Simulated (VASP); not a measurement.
# TlCl (Fm-3m) in VASP: further runs

The runs below take TlCl through band structure, with PBE.

All numbers are computed with VASP 6.6.1; they aren't measurements. Logs are shortened: lines on timing, memory, paths and dates and some standing lists are left out, and cuts for length are marked.

### Step 1. The structure

The structure is cubic, space group Fm-3m (No. 225). Conventional cell: a = 6.439 Å, b = 6.439 Å, c = 6.439 Å, α = 90.00°, β = 90.00°, γ = 90.00°. Tl (site symmetry m-3m) has 6 Cl at 3.22 Å as nearest neighbours. Cl (site symmetry m-3m) has 6 Tl at 3.22 Å as nearest neighbours.

The cell comes from a database or a generator and needn't be the stable form of this composition.

### Step 2. Band structure, PBE

INCAR reads:

```
ALGO = Normal
EDIFF = 1E-7
ENCUT = 900
GGA = PE
ISIF = 2
ISMEAR = -1
LASPH = True
LCHARG = False
LREAL = False
LWAVE = False
NELM = 80
PREC = Accurate
SIGMA = 0.05
```

KPOINTS reads:

```
k-points
0
Gamma
  7 7 7
```

POSCAR reads:

```
TlCl
1.0
    0.0000000000      3.2195507644      3.2195507644
    3.2195507644      0.0000000000      3.2195507644
    3.2195507644      3.2195507644      0.0000000000
Tl Cl
1 1
Direct
    0.0000000000      0.0000000000      0.0000000000
    0.5000000000      0.5000000000      0.5000000000
```

KPOINTS_OPT reads:

```
path GXWKGLUWLK,UX
10
line-mode
reciprocal
 0.0000000000  0.0000000000  0.0000000000  G
 0.5000000000  0.0000000000  0.5000000000  X

 0.5000000000  0.0000000000  0.5000000000  X
 0.5000000000  0.2500000000  0.7500000000  W

 0.5000000000  0.2500000000  0.7500000000  W
 0.3750000000  0.3750000000  0.7500000000  K

 0.3750000000  0.3750000000  0.7500000000  K
 0.0000000000  0.0000000000  0.0000000000  G

 0.0000000000  0.0000000000  0.0000000000  G
 0.5000000000  0.5000000000  0.5000000000  L

 0.5000000000  0.5000000000  0.5000000000  L
 0.6250000000  0.2500000000  0.6250000000  U

 0.6250000000  0.2500000000  0.6250000000  U
 0.5000000000  0.2500000000  0.7500000000  W

 0.5000000000  0.2500000000  0.7500000000  W
 0.5000000000  0.5000000000  0.5000000000  L

 0.5000000000  0.5000000000  0.5000000000  L
 0.3750000000  0.3750000000  0.7500000000  K

 0.6250000000  0.2500000000  0.6250000000  U
 0.5000000000  0.0000000000  0.5000000000  X
```

Potentials or basis: VASP PAW PBE potentials, release 64 (Tl_d, Cl_h).

Run with:

```bash
cat potpaw_PBE.64/Tl_d/POTCAR potpaw_PBE.64/Cl_h/POTCAR > POTCAR
mpirun -np 1 vasp_std > vasp.out
```

OUTCAR:

```text
EDIFF = 1E-7
   ENCUT = 900
   GGA = PE
   ISIF = 2
   ISMEAR = -1
   LASPH = True
   LREAL = False
   NELM = 80
   PREC = Accurate

 ion  position               nearest neighbor table
   1  0.000  0.000  0.000-
   2  0.500  0.500  0.500-

  LATTYP: Found a face centered cubic cell.
 ALAT       =     6.4391015288

  Lattice vectors:

 A1 = (   0.0000000000,   3.2195507644,   3.2195507644)
 A2 = (   3.2195507644,   0.0000000000,   3.2195507644)
 A3 = (   3.2195507644,   3.2195507644,   0.0000000000)

Analysis of symmetry for initial positions (statically):
=====================================================================
 Subroutine PRICEL returns:
 Original cell was already a primitive cell.

 Routine SETGRP: Setting up the symmetry group for a
 face centered cubic supercell.

 Subroutine GETGRP returns: Found 48 space group operations
 (whereof 48 operations were pure point group operations)
 out of a pool of 48 trial point group operations.

The static configuration has the point symmetry O_h .

Analysis of symmetry for dynamics (positions and initial velocities):
=====================================================================
 Subroutine PRICEL returns:
 Original cell was already a primitive cell.

 Routine SETGRP: Setting up the symmetry group for a
 face centered cubic supercell.

 Subroutine GETGRP returns: Found 48 space group operations
 (whereof 48 operations were pure point group operations)
 out of a pool of 48 trial point group operations.

The dynamic configuration has the point symmetry O_h .

 Subroutine INISYM returns: Found 48 space group operations
 (whereof 48 operations are pure point group operations),
 and found     1 'primitive' translations

----------------------------------------------------------------------------------------

                                     Primitive cell

  volume of cell :      66.7446

  direct lattice vectors                    reciprocal lattice vectors
     0.000000000  3.219550764  3.219550764    -0.155301170  0.155301170  0.155301170
     3.219550764  0.000000000  3.219550764     0.155301170 -0.155301170  0.155301170
     3.219550764  3.219550764  0.000000000     0.155301170  0.155301170 -0.155301170

  length of vectors
     4.553132356  4.553132356  4.553132356     0.268989517  0.268989517  0.268989517

  position of ions in fractional coordinates (direct lattice)
     0.000000000  0.000000000  0.000000000
     0.500000000  0.500000000  0.500000000

  ion indices of the primitive-cell ions
   primitive index   ion index
                 1           1
                 2           2

----------------------------------------------------------------------------------------

 KPOINTS: k-points

Automatic generation of k-mesh.
 Grid dimensions read from file:
 generate k-points for:    7    7    7

 Generating k-lattice:

  Cartesian coordinates                     Fractional coordinates (reciprocal lattice)
    -0.022185881  0.022185881  0.022185881     0.142857143  0.000000000  0.000000000
     0.022185881 -0.022185881  0.022185881     0.000000000  0.142857143  0.000000000
     0.022185881  0.022185881 -0.022185881     0.000000000  0.000000000  0.142857143

  Length of vectors
     0.038427074  0.038427074  0.038427074

  Shift w.r.t. Gamma in fractional coordinates (k-lattice)
     0.000000000  0.000000000  0.000000000

 Subroutine IBZKPT returns following result:
 ===========================================

 Found     20 irreducible k-points:

 Following reciprocal coordinates:
            Coordinates               Weight
  0.000000  0.000000  0.000000      1.000000
  0.142857  0.000000  0.000000      8.000000
  0.285714  0.000000  0.000000      8.000000
  0.428571  0.000000  0.000000      8.000000
  0.142857  0.142857  0.000000      6.000000
  0.285714  0.142857  0.000000     24.000000
[... 12 lines left out ...]
 -0.428571  0.428571  0.142857     24.000000
 -0.285714  0.428571  0.142857     24.000000
[... 51 lines left out ...]
      8       0.0674      2.00000
      9       0.0674      2.00000
     10       1.0424      2.00000
     11       5.5698      0.00000
     12       7.1986      0.00000
     13       7.1986      0.00000
     14      10.5627      0.00000

 k-point     4 :       0.4286    0.0000    0.0000
  band No.  band energies     occupation
      1     -11.8702      2.00000
      2      -7.9902      2.00000
      3      -7.9902      2.00000
      4      -7.9715      2.00000
      5      -7.9256      2.00000
      6      -7.9256      2.00000
      7      -3.1638      2.00000
      8       0.1268      2.00000
      9       0.1268      2.00000
     10       1.6836      2.00000
     11       4.4060      0.00000
     12       6.6488      0.00000
     13       6.6488      0.00000
     14      11.0912      0.00000

 k-point     5 :       0.1429    0.1429    0.0000
  band No.  band energies     occupation
      1     -11.9894      2.00000
      2      -7.9737      2.00000
      3      -7.9594      2.00000
      4      -7.9594      2.00000
      5      -7.9588      2.00000
      6      -7.9424      2.00000
      7      -2.4684      2.00000
      8      -0.1078      2.00000
      9      -0.1078      2.00000
     10       0.5276      2.00000
     11       6.8416      0.00000
[... 208 lines left out ...]
 k-point    18 :      -0.4286    0.2857    0.1429
  band No.  band energies     occupation
      1     -11.8704      2.00000
      2      -7.9706      2.00000
      3      -7.9613      2.00000
      4      -7.9521      2.00000
      5      -7.9241      2.00000
      6      -7.8987      2.00000
      7      -2.7845      2.00000
      8      -0.5283      2.00000
      9      -0.2156      2.00000
     10       1.0677      2.00000
     11       5.3467      0.00000
     12       6.8274      0.00000
     13       6.9924      0.00000
     14      11.1554      0.00000

 k-point    19 :      -0.4286    0.4286    0.1429
  band No.  band energies     occupation
      1     -11.8782      2.00000
      2      -7.9789      2.00000
      3      -7.9450      2.00000
      4      -7.9295      2.00000
      5      -7.9163      2.00000
      6      -7.8638      2.00000
      7      -2.3452      2.00000
      8      -0.8132      2.00000
      9      -0.5973      2.00000
     10       0.4367      2.00000
     11       6.3700      0.00000
     12       7.1152      0.00000
     13       7.1708      0.00000
     14       9.9658      0.00000

 k-point    20 :      -0.2857    0.4286    0.1429
  band No.  band energies     occupation
      1     -11.8683      2.00000
      2      -7.9660      2.00000
      3      -7.9539      2.00000
      4      -7.9465      2.00000
      5      -7.9165      2.00000
      6      -7.8652      2.00000
      7      -2.4470      2.00000
      8      -0.9129      2.00000
      9      -0.5590      2.00000
     10       0.8438      2.00000
     11       6.0051      0.00000
     12       6.8154      0.00000
     13       7.0311      0.00000
     14      11.0021      0.00000

------------------------ aborting loop because EDIFF is reached ----------------------------------------

  FORCE on cell =-STRESS in cart. coord.  units (eV):
  Direction    XX          YY          ZZ          XY          YZ          ZX
  --------------------------------------------------------------------------------------
  -------------------------------------------------------------------------------------
  Total        0.3535051      0.3535051      0.3535051      0.0000000     -0.0000000      0.0000000
  in kB        8.4857534      8.4857534      8.4857534      0.0000000     -0.0000000      0.0000000
  external PRESSURE =       8.4857534 kB  Pullay stress =       0.0000000 kB

 VOLUME and BASIS-vectors are now :
 -----------------------------------------------------------------------------
  energy-cutoff  :      900.00
  volume of cell :       66.74
      direct lattice vectors                 reciprocal lattice vectors
     0.000000000  3.219550764  3.219550764    -0.155301170  0.155301170  0.155301170
     3.219550764  0.000000000  3.219550764     0.155301170 -0.155301170  0.155301170
     3.219550764  3.219550764  0.000000000     0.155301170  0.155301170 -0.155301170

 POSITION                                       TOTAL-FORCE (eV/Angst)
 -----------------------------------------------------------------------------------
      0.00000      0.00000      0.00000         0.000000      0.000000      0.000000
      3.21955      3.21955      3.21955        -0.000000      0.000000     -0.000000
 -----------------------------------------------------------------------------------
    total drift:                               -0.000000     -0.000000     -0.000000

  FREE ENERGIE OF THE ION-ELECTRON SYSTEM (eV)
  ---------------------------------------------------
  free  energy   TOTEN  =        -6.1033328526 eV

  energy  without entropy=       -6.1033328525  energy(sigma->0) =       -6.10333285
```

It took 1.8 min on 1 thread of Intel Xeon 6975P-C (Granite Rapids), shared host; peak memory 0.32 GiB.

What came out:

| Property | Result |
| --- | --- |
| Free energy | -6.1033 eV |
| Pressure | 0.8 GPa |
| Band gap on the k mesh | 2.72 eV, direct |
| Band gap along the path | 2.43 eV, direct |

Levels at the corners of the path, in eV from the valence-band top:
```tsv
point	band 6	band 7	band 8	band 9	band 10	band 11	band 12	band 13	band 14
Γ	-9.75	-4.00	-1.83	-1.83	-1.83	6.92	6.92	6.92	8.94
X	-9.63	-3.52	-3.03	-2.28	-2.28	5.01	6.24	6.24	6.53
X	-9.63	-3.52	-3.03	-2.28	-2.28	5.01	6.24	6.24	6.53
W	-9.66	-4.13	-2.66	-2.66	-0.93	4.42	5.06	5.06	9.82
W	-9.66	-4.13	-2.66	-2.66	-0.93	4.42	5.06	5.06	9.82
K	-9.66	-4.21	-2.82	-2.05	-1.33	4.39	4.98	5.58	8.24
K	-9.66	-4.21	-2.82	-2.05	-1.33	4.39	4.98	5.58	8.24
Γ	-9.75	-4.00	-1.83	-1.83	-1.83	6.92	6.92	6.92	8.94
Γ	-9.75	-4.00	-1.83	-1.83	-1.83	6.92	6.92	6.92	8.94
L	-9.72	-5.00	-1.66	-1.66	0.00	2.43	4.78	4.78	9.46
L	-9.72	-5.00	-1.66	-1.66	0.00	2.43	4.78	4.78	9.46
U	-9.66	-4.21	-2.82	-2.05	-1.33	4.39	4.98	5.58	8.24
U	-9.66	-4.21	-2.82	-2.05	-1.33	4.39	4.98	5.58	8.24
W	-9.66	-4.13	-2.66	-2.66	-0.93	4.42	5.06	5.06	9.82
W	-9.66	-4.13	-2.66	-2.66	-0.93	4.42	5.06	5.06	9.82
L	-9.72	-5.00	-1.66	-1.66	0.00	2.43	4.78	4.78	9.46
L	-9.72	-5.00	-1.66	-1.66	0.00	2.43	4.78	4.78	9.46
K	-9.66	-4.21	-2.82	-2.05	-1.33	4.39	4.98	5.58	8.24
U	-9.66	-4.21	-2.82	-2.05	-1.33	4.39	4.98	5.58	8.24
X	-9.63	-3.52	-3.03	-2.28	-2.28	5.01	6.24	6.24	6.53
```

Caveat: spin-orbit coupling is left out, which as a rule narrows the gap of such compounds by several tenths of an eV; the mesh misses the band edges, which the band path finds closer together.

### Step 3. Band structure, PBE

INCAR is that of step 2.

KPOINTS is that of step 2.

POSCAR is that of step 2.

KPOINTS_OPT is that of step 2.

Potentials or basis: VASP PAW PBE potentials, release 54 (Tl_d, Cl).

Run with:

```bash
cat potpaw_PBE.54/Tl_d/POTCAR potpaw_PBE.54/Cl/POTCAR > POTCAR
mpirun -np 1 vasp_std > vasp.out
```

It took 2 min on 1 thread of Intel Xeon 6975P-C (Granite Rapids), shared host; peak memory 0.32 GiB.

It converged, with:

```
Free energy             : -6.1026 eV
Pressure                : 0.9 GPa
Band gap on the k mesh  : 2.72 eV, direct
Band gap along the path : 2.43 eV, direct
```

Levels at the corners of the path, in eV from the valence-band top:
```
point  band 6  band 7  band 8  band 9  band 10  band 11  band 12  band 13  band 14
    Γ   -9.75   -4.00   -1.83   -1.83    -1.83     6.92     6.92     6.92     8.97
    X   -9.63   -3.52   -3.03   -2.28    -2.28     5.01     6.24     6.24     6.54
    X   -9.63   -3.52   -3.03   -2.28    -2.28     5.01     6.24     6.24     6.54
    W   -9.66   -4.13   -2.66   -2.66    -0.93     4.42     5.06     5.06     9.84
    W   -9.66   -4.13   -2.66   -2.66    -0.93     4.42     5.06     5.06     9.84
    K   -9.66   -4.21   -2.82   -2.05    -1.33     4.39     4.98     5.58     8.26
    K   -9.66   -4.21   -2.82   -2.05    -1.33     4.39     4.98     5.58     8.26
    Γ   -9.75   -4.00   -1.83   -1.83    -1.83     6.92     6.92     6.92     8.97
    Γ   -9.75   -4.00   -1.83   -1.83    -1.83     6.92     6.92     6.92     8.97
    L   -9.72   -5.00   -1.66   -1.66     0.00     2.43     4.78     4.78     9.45
    L   -9.72   -5.00   -1.66   -1.66     0.00     2.43     4.78     4.78     9.45
    U   -9.66   -4.21   -2.82   -2.05    -1.33     4.39     4.98     5.58     8.26
    U   -9.66   -4.21   -2.82   -2.05    -1.33     4.39     4.98     5.58     8.26
    W   -9.66   -4.13   -2.66   -2.66    -0.93     4.42     5.06     5.06     9.84
    W   -9.66   -4.13   -2.66   -2.66    -0.93     4.42     5.06     5.06     9.84
    L   -9.72   -5.00   -1.66   -1.66     0.00     2.43     4.78     4.78     9.45
    L   -9.72   -5.00   -1.66   -1.66     0.00     2.43     4.78     4.78     9.45
    K   -9.66   -4.21   -2.82   -2.05    -1.33     4.39     4.98     5.58     8.26
    U   -9.66   -4.21   -2.82   -2.05    -1.33     4.39     4.98     5.58     8.26
    X   -9.63   -3.52   -3.03   -2.28    -2.28     5.01     6.24     6.24     6.54
```

Caveat: spin-orbit coupling is left out, which as a rule narrows the gap of such compounds by several tenths of an eV; the mesh misses the band edges, which the band path finds closer together. PBE gaps usually lie below the measured ones, often by a third to a half.

### Step 4. Band structure, PBE

INCAR is that of step 3.

KPOINTS is that of step 3.

POSCAR is that of step 3.

KPOINTS_OPT is that of step 3.

Potentials or basis: VASP PAW PBE potentials, release 54 (Tl, Cl).

Run with:

```bash
cat potpaw_PBE.54/Tl/POTCAR potpaw_PBE.54/Cl/POTCAR > POTCAR
mpirun -np 1 vasp_std > vasp.out
```

Run time: 58 s. Hardware: 1 thread of Intel Xeon 6975P-C (Granite Rapids), shared host; peak memory 0.33 GiB.

Results (log left out):

- Free energy: -6.1498 eV
- Pressure: 0.5 GPa
- Band gap on the k mesh: 2.72 eV, direct
- Band gap along the path: 2.43 eV, direct

Levels at the corners of the path, in eV from the valence-band top:
```tsv
point	band 3	band 4	band 5	band 6	band 7	band 8
Γ	-1.81	-1.81	-1.81	6.89	6.89	6.89
X	-3.02	-2.26	-2.26	5.01	6.23	6.23
X	-3.02	-2.26	-2.26	5.01	6.23	6.23
W	-2.65	-2.65	-0.93	4.42	5.06	5.06
W	-2.65	-2.65	-0.93	4.42	5.06	5.06
K	-2.81	-2.05	-1.33	4.39	4.99	5.58
K	-2.81	-2.05	-1.33	4.39	4.99	5.58
Γ	-1.81	-1.81	-1.81	6.89	6.89	6.89
Γ	-1.81	-1.81	-1.81	6.89	6.89	6.89
L	-1.68	-1.68	0.00	2.43	4.78	4.78
L	-1.68	-1.68	0.00	2.43	4.78	4.78
U	-2.81	-2.05	-1.33	4.39	4.99	5.58
U	-2.81	-2.05	-1.33	4.39	4.99	5.58
W	-2.65	-2.65	-0.93	4.42	5.06	5.06
W	-2.65	-2.65	-0.93	4.42	5.06	5.06
L	-1.68	-1.68	0.00	2.43	4.78	4.78
L	-1.68	-1.68	0.00	2.43	4.78	4.78
K	-2.81	-2.05	-1.33	4.39	4.99	5.58
U	-2.81	-2.05	-1.33	4.39	4.99	5.58
X	-3.02	-2.26	-2.26	5.01	6.23	6.23
```

Caveat: spin-orbit coupling is left out, which as a rule narrows the gap of such compounds by several tenths of an eV; the mesh misses the band edges, which the band path finds closer together. PBE gaps usually lie below the measured ones, often by a third to a half.

### Step 5. Band structure, PBE

INCAR reads:

```
SYSTEM = TlCl
PREC = Accurate
ENCUT = 900
EDIFF = 1E-7
ISMEAR = -1
SIGMA = 0.05
LREAL = .False.
LASPH = .True.
NELM = 80
ALGO = Normal
ISIF = 2
LWAVE = .False.
LCHARG = .False.
GGA = PE
```

KPOINTS reads:

```
regular mesh
0
Gamma
  7 7 7
  0 0 0
```

POSCAR is that of step 4.

KPOINTS_OPT: that of step 4 with these lines changed.

```diff
@@ -1,3 +1,3 @@
 path GXWKGLUWLK,UX
-10
+15
 line-mode
```

Potentials or basis: VASP PAW PBE potentials, release 64 (Tl_d, Cl).

Run with:

```bash
cat potpaw_PBE.64/Tl_d/POTCAR potpaw_PBE.64/Cl/POTCAR > POTCAR
mpirun -np 1 vasp_std > vasp.out
```

Run time: 1.9 min. Hardware: 1 thread of Intel Xeon 6975P-C (Granite Rapids), shared host; peak memory 0.32 GiB.

It converged, with:

```yaml
Free_energy: -6.1026 eV
Pressure: 0.9 GPa
Band_gap_on_the_k_mesh: 2.72 eV, direct
Band_gap_along_the_path: 2.43 eV, direct
```

Levels at the corners of the path, in eV from the valence-band top:
```
point  band 6  band 7  band 8  band 9  band 10  band 11  band 12  band 13  band 14
    Γ   -9.75   -4.00   -1.83   -1.83    -1.83     6.92     6.92     6.92     8.97
    X   -9.63   -3.52   -3.03   -2.28    -2.28     5.01     6.24     6.24     6.54
    X   -9.63   -3.52   -3.03   -2.28    -2.28     5.01     6.24     6.24     6.54
    W   -9.66   -4.13   -2.66   -2.66    -0.93     4.42     5.06     5.06     9.84
    W   -9.66   -4.13   -2.66   -2.66    -0.93     4.42     5.06     5.06     9.84
    K   -9.66   -4.21   -2.82   -2.05    -1.33     4.39     4.98     5.58     8.26
    K   -9.66   -4.21   -2.82   -2.05    -1.33     4.39     4.98     5.58     8.26
    Γ   -9.75   -4.00   -1.83   -1.83    -1.83     6.92     6.92     6.92     8.97
    Γ   -9.75   -4.00   -1.83   -1.83    -1.83     6.92     6.92     6.92     8.97
    L   -9.72   -5.00   -1.66   -1.66     0.00     2.43     4.78     4.78     9.45
    L   -9.72   -5.00   -1.66   -1.66     0.00     2.43     4.78     4.78     9.45
    U   -9.66   -4.21   -2.82   -2.05    -1.33     4.39     4.98     5.58     8.26
    U   -9.66   -4.21   -2.82   -2.05    -1.33     4.39     4.98     5.58     8.26
    W   -9.66   -4.13   -2.66   -2.66    -0.93     4.42     5.06     5.06     9.84
    W   -9.66   -4.13   -2.66   -2.66    -0.93     4.42     5.06     5.06     9.84
    L   -9.72   -5.00   -1.66   -1.66     0.00     2.43     4.78     4.78     9.45
    L   -9.72   -5.00   -1.66   -1.66     0.00     2.43     4.78     4.78     9.45
    K   -9.66   -4.21   -2.82   -2.05    -1.33     4.39     4.98     5.58     8.26
    U   -9.66   -4.21   -2.82   -2.05    -1.33     4.39     4.98     5.58     8.26
    X   -9.63   -3.52   -3.03   -2.28    -2.28     5.01     6.24     6.24     6.54
```

Caveat: spin-orbit coupling is left out, which as a rule narrows the gap of such compounds by several tenths of an eV; the mesh misses the band edges, which the band path finds closer together.

### Step 6. The reference run

An earlier run on the cell as given: functional PBE; potentials or basis VASP PAW PBE potentials, release 64 (Tl_d, Cl); cutoff 520 eV; k mesh 7 × 7 × 7; occupations fermi-dirac, width 0.05 eV; no spin polarisation.

- Pressure: 0.8 GPa
- Band gap on the k mesh: 2.72 eV, direct

### Step 7. Overview

| task | potentials or basis | cutoff (eV) | other keys | gap on the mesh (eV) | pressure (GPa) |
| --- | --- | --- | --- | --- | --- |
| band structure | VASP PAW PBE potentials, release 64 (Tl_d, Cl_h) | 900 | - | 2.72 | 0.8 |
| band structure | VASP PAW PBE potentials, release 54 (Tl_d, Cl) | 900 | - | 2.72 | 0.9 |
| band structure | VASP PAW PBE potentials, release 54 (Tl, Cl) | 900 | - | 2.72 | 0.5 |
| band structure | VASP PAW PBE potentials, release 64 (Tl_d, Cl) | 900 | several, not listed | 2.72 | 0.9 |
| single point | VASP PAW PBE potentials, release 64 (Tl_d, Cl) | 520 | - | 2.72 | 0.8 |

Alike in all rows: level PBE; no spin polarisation; cell as given; k mesh 7 × 7 × 7; smearing fermi-dirac 0.05 eV.

Caveats: spin-orbit coupling is left out, which as a rule narrows the gap of such compounds by several tenths of an eV; the mesh misses the band edges, which the band path finds closer together (some runs); an odd mesh through Γ misses points on the zone boundary, where band edges often lie (some runs).

Absolute energies hang on the potentials; compare differences alone.
